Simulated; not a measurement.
# Varying the input for BaAu₂

All trials start from this input:

```yaml
crystal:
  lattice:
    - [4.8040017148, 0.0, 0.0]
    - [-2.4020008574, 4.1603875249, 0.0]
    - [0.0, 0.0, 4.119]
  atoms:
    - { symbol: Ba, position: [0.0, 0.0, 0.0] }
    - { symbol: Au, position: [0.3333333333, 0.6666666667, 0.5] }
    - { symbol: Au, position: [0.6666666667, 0.3333333333, 0.5] }
basis:
  ecutwfc: 420
kpoints:
  mp_grid: { grid: [6, 6, 4] }
hamiltonian:
  xc: pbe
scf:
  occupations: { method: gaussian, width: 0.1 }
output:
  forces: true
  stress: true
  eigenvalues: true
```

Command:

```bash
dft run input.yaml --threads 1 --pin off --max-ram 1331MiB --backend cpu --events-out ev --progress --plain --runs-dir out
```

The run converges in 8 SCF iterations on 21 irreducible k-points: pressure 3.10 GPa, no gap.

The inputs are trials, many of them unsound on purpose. Their numbers show the effect of the settings and aren't properties of the material. Each trial's input is given as a difference from the reference's; energies are extrapolated to zero smearing where there is one, and pressure is positive in compression.

Question: Trial 1:

```diff
 kpoints:
-  mp_grid: { grid: [6, 6, 4] }
+  mp_grid: { kspacing: 0.37 }
 scf:
+  max_iter: 80
+  convergence: { dr2_threshold: "1e-10 eV" }
```

What happens?

Answer: The run converges in 10 SCF iterations on 15 irreducible k-points: energy 3.93 meV per atom above the reference, pressure 3.19 GPa, no gap.

Question: Trial 2:

```diff
 basis:
-  ecutwfc: 420
+  ecutwfc: 270
 kpoints:
-  mp_grid: { grid: [6, 6, 4] }
+  mp_grid: { kspacing: 1.3 }
 hamiltonian:
+  hubbard: { sites: [{ species: Au, l: d, u_eff: 1.7 }] }
+  dispersion: none
 scf:
-  occupations: { method: gaussian, width: 0.1 }
+  occupations: { method: tetrahedron_uncorrected }
+  mixing:
+    beta: 0.78
+    ndim: 2
+    preconditioner: none
+    globalisation: backtrack
+  eigensolver: { mixed_precision: false }
+  max_iter: 20
```

What happens?

Answer: The run converges in 10 SCF iterations on 4 irreducible k-points: pressure 4.56 GPa, no gap. It warns that the printed bands weren't solved further after the SCF; that the cutoff lies under the recommended one, 420 eV for these potentials; that the count of filled bands differs between k-points. Under a U the state reached may not be the lowest.

Question: Trial 3:

```diff
 kpoints:
-  mp_grid: { grid: [6, 6, 4] }
+  mp_grid: { grid: [3, 3, 2] }
 scf:
-  occupations: { method: gaussian, width: 0.1 }
+  occupations: { method: fermi_dirac, width: "3000 K" }
```

What does the program give?

Answer: The run converges in 7 SCF iterations on 6 irreducible k-points: energy 30.2 meV per atom above the reference, pressure 3.90 GPa, no gap.

Question: Trial 4:

```diff
 basis:
-  ecutwfc: 420
+  ecutwfc: "11 Ha"
 hamiltonian:
-  xc: pbe
+  xc: lda
 output:
-  stress: true
+  stress: false
```

How does this run end?

Answer: The run converges in 7 SCF iterations on 21 irreducible k-points: no gap. It warns that the cutoff lies under the recommended one, 420 eV for these potentials.

Question: Trial 5:

```diff
 hamiltonian:
+  dispersion: d4
```

What happens?

Answer: The run converges in 8 SCF iterations on 21 irreducible k-points: pressure 0.73 GPa, no gap.

Question: Trial 6:

```diff
 basis:
-  ecutwfc: 420
+  ecutwfc: high
 scf:
-  occupations: { method: gaussian, width: 0.1 }
+  occupations: { method: fermi_dirac, width: 0.075 }
+  max_iter: 94
```

How does this run end?

Answer: The program refuses the input:

```text
Error: YAML parse error: error: line 11 column 12: expected `<number> [<unit>]`, got `high`
```

Next try, with these keys changed back:

```diff
 basis:
-  ecutwfc: high
+  ecutwfc: 420
```

The run converges in 8 SCF iterations on 21 irreducible k-points: energy 0.04 meV per atom above the reference, pressure 3.13 GPa, no gap.

Wall-clock times with 3 atoms in the input, where recorded: LDA single point, 4 s; PBE+U single point, 4.5 s; PBE+D4 single point, 6.7 s; PBE single point (4 runs), 3 to 8.6 s each. They ran on one thread (processor not recorded). This isn't a like-for-like benchmark. The program was a development build.
